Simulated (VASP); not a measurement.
# BeB2 under changes of volume

One of the cells (7.272 Å³/atom); the others are scaled copies at fixed shape and fractional positions:

```
B Be
1.0
     2.94909    0.00000    0.00000
    -1.47455    2.55399    0.00000
     0.00000    0.00000    2.89639
B Be
2 1
Direct
  0.66667 0.33333 0.50000
  0.33333 0.66667 0.50000
  0.00000 0.00000 0.00000
```

The cell comes from a database or a generator and needn't be the stable form of this composition.

| Item | Value |
| --- | --- |
| Program | VASP 6.6.1 |
| Functional | PBE |
| Potentials or basis | VASP PAW PBE potentials, release 64 (B, Be) |
| Cutoff | 520 eV |
| k mesh | 10 × 10 × 9 |
| Occupations | fermi-dirac, width 0.05 eV |
| Spin | no spin polarisation |

| volume (Å³/atom) | energy over the lowest point (meV/atom) | pressure (GPa) |
| --- | --- | --- |
| 6.701 | 15.81 | 13.8 |
| 6.844 | ? | ? |
| 6.987 | 0.00 | 4.1 |
| 7.272 | 0.02 | -4.0 |
| 7.414 | 5.15 | -7.6 |
| 7.557 | 13.31 | -10.8 |

What does the run at 6.844 Å³/atom give?

Energy over the lowest point 5.75 meV/atom; pressure 8.7 GPa.

Worked out: A Birch-Murnaghan fit of order 3 (a polynomial in V^(-2/3)) to the other rows has its minimum at 7.13 Å³/atom with B0 = V·E''(V) = 203 GPa and B' = 3.4 at fixed shape and positions, which overstates the stiffness. It gives 5.74 meV/atom at 6.844 Å³/atom, against the run's 5.75, and -dE/dV = 8.8 GPa, against 8.7.

Energies are extrapolated to zero smearing.

Timing: 6 timed runs behind this (PBE equation of state; inputs of 3 atoms) took 8.9 to 13 s of wall time each (median 9.9 s), on one MPI rank of Intel Xeon Platinum 8488C (Sapphire Rapids). Launch command: `mpirun -np 1 vasp_std > vasp.out`. The hosts were shared with other jobs.
